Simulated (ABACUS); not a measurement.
The system is HfB.

```xyz
2
Lattice="0.0000 2.3100 2.3100 2.3100 0.0000 2.3100 2.3100 2.3100 0.0000" Properties=species:S:1:pos:R:3 pbc="T T T"
Hf    2.3100    2.3100    2.3100
B     0.0000    0.0000    0.0000
```

```yaml
Program: ABACUS 3.10.1
Task: single point
Functional: PBE
Potentials_or_basis: PseudoDojo NC SR 0.4.1 PBE standard
Cutoff: 1361 eV
Density_cutoff: 5442 eV
Basis: DZP LCAO (the cutoffs set its grid)
k_mesh: 10 × 10 × 10
Occupations: fermi-dirac, width 0.05 eV
Spin: no spin polarisation
```

On this cell: pressure 31.5 GPa; largest force zero by symmetry; band gap on the k mesh none (metal or under the smearing width).

The same run follows on a disturbed copy (atoms moved at random, drawn with an rms of 0.05 Å):

```xyz
2
Lattice="0.0000 2.3100 2.3100 2.3100 0.0000 2.3100 2.3100 2.3100 0.0000" Properties=species:S:1:pos:R:3 pbc="T T T"
Hf    2.3559    2.3221    2.3290
B    -0.0290   -0.0389   -0.0347
```

Task: What changes?

Result: The energy (extrapolated to zero smearing) moves by +30.5 meV/atom; pressure 32.3 GPa; largest force 1.192 eV/Å; band gap on the k mesh none (metal or under the smearing width).

Forces on the atoms (eV/Å):
```
Hf  -0.852 -0.574 -0.605
B    0.852  0.574  0.605
```

Stress tensor (GPa, compression positive):
```
32.89 -0.54 -0.56
-0.54 31.98 -0.38
-0.56 -0.38 32.06
```

Caveats: the atomic orbitals were generated for these runs and aren't a published set; the basis of atomic orbitals isn't converged, which shifts pressures, moduli and gaps; the pressure on the cell as given is tens of GPa (some runs).

Time and hardware: of two timed runs behind this (PBE single point; inputs of 2 atoms), the shorter took 7.3 s of wall time and the longer 16 s, on 4 MPI ranks of AMD EPYC 7B13 (Zen 3). Launch command: `OMP_NUM_THREADS=1 mpirun -np 4 abacus > log`. The hosts were shared with other jobs, which can slow a run.
